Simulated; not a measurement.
TiO2 with phosphorus replacing O — gradients around a point defect

Defect: phosphorus replacing O, cell charge -1, 36 atoms; a supercell of TiO2 (rutile type, P4_2/mnm) built from an entry of the Crystallography Open Database (COD), with the ions relaxed around the defect (PBE).

```cif
data_Ti12PO23
_symmetry_space_group_name_H-M 'Pmm2'
_symmetry_Int_Tables_number 25
_cell_length_a 6.4944
_cell_length_b 8.8722
_cell_length_c 6.4944
_cell_angle_alpha 90.000
_cell_angle_beta 90.000
_cell_angle_gamma 90.000
loop_
_atom_site_label
_atom_site_type_symbol
_atom_site_symmetry_multiplicity
_atom_site_Wyckoff_symbol
_atom_site_fract_x
_atom_site_fract_y
_atom_site_fract_z
Ti1 Ti 1 a 0.0000 0.0000 0.9597
Ti2 Ti 2 g 0.0000 0.3341 0.0110
Ti4 Ti 1 c 0.5000 0.0000 0.5001
Ti5 Ti 2 h 0.5000 0.3337 0.4996
Ti7 Ti 2 g 0.0000 0.1804 0.5306
Ti8 Ti 1 b 0.0000 0.5000 0.4961
Ti10 Ti 2 h 0.5000 0.1683 0.9947
Ti11 Ti 1 d 0.5000 0.5000 0.0039
P P 1 a 0.0000 0.0000 0.2871
O14 O 2 g 0.0000 0.3315 0.3051
O16 O 1 c 0.5000 0.0000 0.8054
O17 O 2 h 0.5000 0.3405 0.8064
O19 O 4 i 0.3070 0.1689 0.5143
O20 O 2 f 0.3048 0.5000 0.4940
O22 O 4 i 0.8020 0.1718 0.9764
O23 O 2 f 0.8025 0.5000 0.0123
O25 O 1 a 0.0000 0.0000 0.6755
O26 O 2 g 0.0000 0.3522 0.7046
O28 O 1 c 0.5000 0.0000 0.1981
O29 O 2 h 0.5000 0.3272 0.1975
```

One atom of each set is listed; the run and its k-mesh use a cell of 36 atoms with edges of 6.49, 6.49, 8.87 Å.

Level of theory: DFT, PBE, plane waves and PAW, scalar-relativistic, 420 eV cutoff, Γ-centred 3×3×2 k-points, Fermi–Dirac smearing 0.01 eV, cell charge -1.

Conventions: |V_zz| ≥ |V_yy| ≥ |V_xx|, η = (V_xx − V_yy)/V_zz, C_Q = eQV_zz/h.

Moments used: Q(47Ti) = 302.0 mb; Q(17O) = -25.58 mb. A dash for C_Q marks nuclei without such a moment.

The last gradient column comes from a run on the pure host: its own cell of 6 atoms at the same lattice, PBE, 7×7×11 k-points, ions relaxed with PBE. Small differences can come from the two k-meshes. Its pressure is 5 GPa.

**Question.** List the sites by distance from the defect with their parameters.

**Answer.** The run is not spin-polarised.

```tsv
site	atoms alike	distance (Å)	to the next image (Å)	V_zz (10²¹ V/m²)	η	C_Q (MHz)	V_zz (η) in the pure host
P	1	0.00	6.49	8.30	0.99	–	O 2.39 (1.00)
Ti1	1	2.13	4.37	-10.21	0.16	-74.5	-1.99 (0.09)
Ti7	2	2.25	5.17	-5.45	0.46	-39.8	-1.99 (0.09)
O25	1	2.52	3.97	-1.66	0.98	1.03	2.39 (1.00)
O22	4	2.84	4.90	-2.47	0.86	1.53	2.39 (1.00)
O19	4	2.90	4.97	-2.21	0.97	1.37	2.39 (1.00)
O17	2	5.42	5.42	-2.77	0.92	1.71	2.39 (1.00)
Ti11	1	5.80	5.80	-1.51	0.17	-11.1	-1.99 (0.09)
```

The nearest sites are listed, then the nearest (where missing) and the farthest of each element: 8 of 20 sites, with |V_zz| up to 3.71 on the others.

Against the pure host, among the host's own atoms, the gradient tensor moves most on Ti1 at 2.13 Å, by 11.29 along its most changed direction (V_zz from -1.99 to -10.21, now along another axis); on Ti11, the farthest listed (5.80 Å), it moves by 0.48. On Ti1, O25, O22, O19 and O17 the largest value lies along another axis than in the host, so the two V_zz can't be compared directly.

The impurity has 3 Ti at 2.13–2.25 Å.

The defect repeats with the cell of 36 atoms, so it feels its images. O17 and Ti11 lie about as near to a second image as to the first, so V_zz and η there (zeros too) aren't those beside a lone defect. The relaxation keeps the site symmetry mm2 of the start, so the impurity can move only along its axis; a start off the site could end lower. A uniform background compensates the cell's charge. The cell keeps the host's lattice, and with the defect in it the PBE pressure is 12 GPa (in a charged cell this depends on the convention for the mean potential). Where η is near 1 the sign of V_zz means little.

Timing: of two timed runs behind this (inputs of 6 to 36 atoms), the shorter took 16 s of wall time and the longer 9.1 min, on one thread of Arm Neoverse V1 or Arm Neoverse V2. Launch command: `dft run input.yaml --threads 1 --pin off --max-ram 3072MiB --backend cpu --events-out ev --progress --plain --runs-dir out`. The machines were shared, so the times are rough. The program was a development build.
